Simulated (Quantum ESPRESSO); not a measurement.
Crystal: LaTe.

```
La Te
1.0
     0.00000    3.21800    3.21800
     3.21800    0.00000    3.21800
     3.21800    3.21800    0.00000
La Te
1 1
Direct
  0.00000 0.00000 0.00000
  0.50000 0.50000 0.50000
```

```yaml
Program: Quantum ESPRESSO 7.5
Task: single point
Functional: PBE
Potentials_or_basis: SSSP 1.3 efficiency PBE
Cutoff: 748 eV
Density_cutoff: 5987 eV
k_mesh: 7 × 7 × 7
Occupations: fermi-dirac, width 0.05 eV
Spin: no spin polarisation
```

On this cell: pressure 1.4 GPa; largest force zero by symmetry; band gap on the k mesh none (metal or under the smearing width).

The same run follows on a disturbed copy (atoms moved at random, drawn with an rms of 0.05 Å):

```
La Te
1.0
     0.00000    3.21800    3.21800
     3.21800    0.00000    3.21800
     3.21800    3.21800    0.00000
La Te
1 1
Direct
  0.99319 0.00874 0.00306
  0.48979 0.50318 0.50677
```

What changes?

The energy (extrapolated to zero smearing) moves by +1.2 meV/atom; pressure 1.4 GPa; largest force 0.168 eV/Å; band gap on the k mesh none (metal or under the smearing width).

Forces in eV/Å, atoms in the order of the input:
```
La  -0.034  0.006 -0.164
Te   0.034 -0.006  0.164
```

Run times: of two timed runs behind this (PBE single point; inputs of 2 atoms), the shorter took 97 s of wall time and the longer 4 min, on one thread of Intel Xeon 6975P-C (Granite Rapids). Launch command: `OMP_NUM_THREADS=1 pw.x -in pw.in > pw.out`. The hosts were shared with other jobs.
